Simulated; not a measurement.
## Electric field gradients in NaHF2

```
CELL_PARAMETERS angstrom
1.69729 0.97993 4.57083
-1.69729 0.97993 4.57083
0.00000 -1.95986 4.57083
ATOMIC_POSITIONS crystal
Na 0.00000 0.00000 0.00000
H 0.50000 0.50000 0.50000
F 0.58292 0.58292 0.58292
F 0.41708 0.41708 0.41708
```

Atom numbers follow the list: Na1, H2, F3, F4.

Structure from Materials Project entry mp-27837 (possibly hypothetical), not relaxed further.

Methods: DFT, PBE, all-electron PAW with datasets made for the crystal, scalar-relativistic; DFT, PBE, PAW with the program's default frozen-core files, scalar-relativistic.

For the crystal-made all-electron datasets (AE datasets): a Γ-centred 10×10×10 k mesh, Fermi–Dirac smearing of 0.03 eV, cutoff 820 eV (chosen by the program for this cell), no spin polarisation. PAW takes a cutoff of 420 eV at this cell. The runs share mesh, smearing and spin set-up.

At some sites the methods part by over 20 %, so those gradients aren't settled.

Vzz is the principal value of largest size of the traceless field-gradient tensor, in 10²¹ V/m², and η = (Vxx − Vyy)/Vzz with |Vzz| ≥ |Vyy| ≥ |Vxx|.

**Question.** Give the field gradient at each independent site.

**Answer.** 
```json
{"site": "Na1", "site symmetry": "-3m", "Vzz (η), AE datasets": "0.46 (η = 0.00)", "Vzz (η), PAW": "0.44 (η = 0.00)"}
{"site": "H2", "site symmetry": "-3m", "Vzz (η), AE datasets": "0.83 (η = 0.00)", "Vzz (η), PAW": "1.00 (η = 0.00)"}
{"site": "F3", "site symmetry": "3m", "Vzz (η), AE datasets": "10.11 (η = 0.00)", "Vzz (η), PAW": "10.19 (η = 0.00)"}
```

**Question.** Taking Q(H-2) = 0.00286 b, what quadrupole coupling constant follows at H2 from AE datasets?

**Answer.** Cq = eQVzz/h = 24.180 MHz × 0.00286 × (0.83) = 0.0574 MHz.

Run times: of two timed runs behind this (inputs of 4 atoms), the shorter took 24 s of wall time and the longer 36 s, on one thread of Intel Xeon 6975P-C (Granite Rapids). Launch command: `dft run input.yaml --threads 1 --pin off --max-ram 4096MiB --backend cpu --events-out ev --progress --plain --runs-dir out`. The hosts were shared, so the times are rough. The program was a development build.
